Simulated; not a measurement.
Mechanical response of ZrO₂ (Fm-3m)

```
Zr O
1.0
     0.00000    2.54472    2.54472
     2.54472    0.00000    2.54472
     2.54472    2.54472    0.00000
Zr O
1 2
Direct
  0.00000 0.00000 0.00000
  0.25000 0.25000 0.25000
  0.75000 0.75000 0.75000
```

Computed, not measured; unless marked otherwise by r²SCAN, all-electron LAPW, scalar-relativistic. k mesh 8×8×8, fixed occupations, basis error target 0.5 meV/atom. The cell was relaxed by PAW under this functional.

The cell is cubic and carries a residual pressure of -0.15 GPa at this level. Each strain component that symmetry leaves independent is applied at ±0.005, the ions relax wherever a strain frees them, and the stress (tension positive, GPa) is read. Shears are engineering strains, γ = 2ε.

```
strain    size      σxx      σyy      σzz      σyz     σxz     σxy
    xx  -0.005  -2.7034  -0.3786  -0.3786   0.0000  0.0000  0.0000
    xx  +0.005   2.9348   0.6484   0.6484   0.0000  0.0000  0.0000
    yz  -0.005   0.1434   0.1419   0.1419  -0.3513  0.0000  0.0000
    yz  +0.005   0.1434   0.1419   0.1419   0.3513  0.0000  0.0000
```

A central difference gives one constant, for example C11 ≈ (2.9348 − (-2.7034))/(0.01) = 563.8 GPa; the program then imposes the crystal's symmetry on the whole matrix.

What are the independent elastic constants?

C11 = 563.8, C12 = 102.7, C44 = 70.3 GPa.

Do they meet the Born conditions?

C11 − C12 = 461.1, C11 + 2C12 = 769.2 and C44 = 70.3 GPa must all be positive, so the crystal is elastically stable; that says nothing yet of its phonons.

What moduli does a random aggregate of grains have?

B = (C11 + 2C12)/3 = 256.4 GPa. G_V = (C11 − C12 + 3C44)/5 = 134.4 and G_R = 5(C11 − C12)C44/(4C44 + 3(C11 − C12)) = 97.3, so G_H = 115.9 GPa. Then E = 9BG/(3B + G) = 302.1 GPa, ν = (3B − 2G)/(6B + 2G) = 0.304 and B/G = 2.21, on the ductile side of Pugh's 1.75 (a rule of thumb, made for metals; it doesn't predict ductility here).

With the density of 6.209 g/cm³, how fast does sound travel, and what Debye temperature follows?

```json
{"direction": "[100]", "slow (m/s)": "3364", "middle (m/s)": "3364", "fast (m/s)": "9530"}
{"direction": "[110]", "slow (m/s)": "3364", "middle (m/s)": "6094", "fast (m/s)": "8062"}
{"direction": "[111]", "slow (m/s)": "5341", "middle (m/s)": "5341", "fast (m/s)": "7509"}
```

The mean of v⁻³ over directions and branches gives v_m = 4657 m/s and θ_D = (ħ/k_B) v_m (6π²n)^(1/3) = 624 K, n being atoms per volume. Young's modulus spans 193 to 532 GPa over directions, and the universal anisotropy index is 1.90.

How far do the constants move if PAW replaces LAPW in the same cell?

| constant | LAPW (GPa) | PAW (GPa) | difference |
| --- | --- | --- | --- |
| C11 | 563.8 | 564.2 | 0.4 |
| C12 | 102.7 | 103.4 | 0.7 |
| C44 | 70.3 | 70.1 | -0.2 |

How do the constants change if the ions are clamped to the homogeneous strain?

Clamped values, with the change against relaxed ions: C11 = 563.8 (+0.0), C12 = 102.7 (+0.0), C44 = 92.5 (+22.3) GPa.

Known limits: this form is stable only when hot or under pressure; cold crystals distort or take another structure; the frozen-core PAW files of the compared runs were fitted under PBE, their cores solved anew for this functional.

Time and hardware: 3 timed runs behind this (r2SCAN elastic-constant; inputs of 3 atoms) took 27 s to 2.5 min of wall time each, on 2 threads of Arm Neoverse V1. Launch command: `dft run input.yaml --threads 2 --pin off --max-ram 5120MiB --backend cpu --events-out ev --progress --plain --runs-dir out`. The hosts were shared, and the program was a development build.
